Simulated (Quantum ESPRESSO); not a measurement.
Fe:

```
Fe
1.0
     0.00000    1.94174    1.96511
     1.49844    0.00000    1.96511
     1.49844    1.94174    0.00000
Fe
1
Direct
  0.00000 0.00000 0.00000
```

Base run:

```yaml
Program: Quantum ESPRESSO 7.5
Functional: PBEsol
Potentials_or_basis: GBRV 1.5 PBEsol
Cutoff: 762 eV
Density_cutoff: 6095 eV
k_mesh: 13 × 13 × 13
Occupations: fermi-dirac, width 0.05 eV
Spin: no spin polarisation
```

Its results: band gap on the k mesh none (metal or under the smearing width); pressure -29.1 GPa.

Problem. The run is repeated on the same cell with these changes: spin from no spin polarisation to collinear spin, ferromagnetic start. What comes out?

Solution. Band gap on the k mesh none (metal or under the smearing width); pressure -8.6 GPa; net moment 2.27 μB per cell; site moments Fe +2.31 μB.

Caveats: the pressure on the cell as given is tens of GPa (some runs).

Of two timed runs behind this (PBEsol single point), the shorter took 25 s of wall time and the longer 59 s, on 2 MPI ranks of Intel Xeon at 2.7 GHz. Launch command: `OMP_NUM_THREADS=1 mpirun -n 2 pw.x -nk 2 -in pw.in > pw.out`. The hosts were shared with other jobs, which can slow a run.
